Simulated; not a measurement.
# CsI: a single-point run

Wanted: a converged single-point run for CsI, and a check of what comes out. The structure is shown as the input types it.

Method: DFT, PBE, all-electron LAPW, scalar-relativistic.

### 1 The system as given

The structure is tetragonal, space group P4mm (No. 99). The conventional cell has a = 4.567 Å, b = 4.567 Å, c = 4.567 Å, α = 90.00°, β = 90.00°, γ = 90.00°. Cs (site symmetry 4mm) has 8 I at 3.84 to 4.07 Å in its first shell of neighbours. Around I (site symmetry 4mm) lie 8 Cs at 3.84 to 4.07 Å.

As a file:

```xyz
2
Lattice="4.5667 0.0000 0.0000 0.0000 4.5667 0.0000 0.0000 0.0000 4.5667" Properties=species:S:1:pos:R:3 pbc="T T T"
Cs    0.0000    0.0000    0.0000
I     2.4834    2.2833    2.2833
```

### 2 The run

Contents of input.yaml:

```yaml
crystal:
  lattice:
    - [4.5667, 0.0, 0.0]
    - [0.0, 4.5667, 0.0]
    - [0.0, 0.0, 4.5667]
  atoms:
    - { symbol: Cs, position: [0.0, 0.0, 0.0] }
    - { symbol: I, position: [0.5437953008, 0.5, 0.5] }
kpoints:
  mp_grid: { grid: [1, 1, 1] }
scf:
  occupations: { method: fermi_dirac, width: 0.01 }
  max_iter: 80
hamiltonian:
  xc: pbe
  pseudopotentials: { kind: all_electron, lapw: { basis_error: 0.00025 } }
output:
  forces: true
  stress: true
  eigenvalues: true
```

Started as:

```
dft run input.yaml --threads 1 --pin off --max-ram 2048MiB --backend cpu --events-out ev --progress --plain --runs-dir out
```

Q: Will this input give a usable result? If not, why, and what should change?

This run ends as converged. That alone doesn't make the input a sound one.

In the input, kpoints.mp_grid.grid is [1, 1, 1]. Band dispersion is ignored when only one k-point is used.

The test: set kpoints.mp_grid.grid to [7, 7, 7].

Timing: of two timed runs behind this (inputs of 2 atoms), the shorter needed 2.7 s of wall time and the longer 17 s, on one thread of Intel Xeon Platinum 8259CL (Skylake/Cascade Lake). The hosts were shared with other jobs. The program was a development build.
